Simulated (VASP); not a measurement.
Write the native input for VASP 6.6.1 that does the following.

```
Task                   : single point
Functional             : LDA
Potentials or basis    : VASP PAW LDA potentials, release 64 (Zr_sv, N)
Cutoff                 : 520 eV
k mesh                 : 8 × 8 × 4
Occupations            : fermi-dirac, width 0.1 eV
Spin                   : no spin polarisation
Dipole correction      : no
Further INCAR settings : ALGO = Fast; EDIFF = 1e-06; NBANDS = 25
```

The structure of ZrN lies in POSCAR:

```
ZrN
1.0
    3.2090220000      0.0000000000      0.0000000000
   -1.6045110000      2.7790940000      0.0000000000
    0.0000000000      0.0000000000      5.5169190000
Zr N
2 2
Direct
    0.6666666667      0.3333333333      0.7452700000
    0.3333333333      0.6666666667      0.2547300000
    0.0000000000      0.0000000000      0.0000000000
    0.0000000000      0.0000000000      0.5000000000
```

The cell comes from a database or a generator and needn't be the stable form of this composition.

The input as run:

INCAR

```
SYSTEM = ZrN
PREC     = Accurate       ! precision mode
ENCUT    = 520            ! plane-wave cutoff, eV
EDIFF    = 1E-6           ! SCF threshold, eV
ISMEAR   = -1             ! smearing method
SIGMA    = 0.1            ! smearing width, eV
LREAL    = .FALSE.        ! projectors in reciprocal space
LASPH    = .TRUE.         ! aspherical terms in the spheres
NELM     = 100            ! most SCF steps
ALGO     = Fast           ! electronic algorithm
ISIF     = 2              ! what is computed and relaxed
LWAVE    = .FALSE.        ! write WAVECAR
LCHARG   = .TRUE.         ! write CHGCAR
LELF     = .TRUE.         ! ELF
LVHAR    = .TRUE.       
NBANDS   = 25             ! bands
```

KPOINTS

```
regular mesh
0
G
  8 8 4
  0 0 0
```

Potentials or basis: VASP PAW LDA potentials, release 64 (Zr_sv, N).

Run with:

```sh
$ cat potpaw_LDA.64/Zr_sv/POTCAR potpaw_LDA.64/N/POTCAR > POTCAR
$ mpirun -np 1 vasp_std > vasp.out
```

It gave:

| Property | Result |
| --- | --- |
| Pressure | -14.2 GPa |
| Largest force | 0.314 eV/Å |
| Band gap on the k mesh | none (metal or under the smearing width) |

Run time: 45 s on 1 thread of AMD EPYC 9R45 96-Core Processor (Zen 5), with other jobs on the host, peak memory 0.13 GiB.
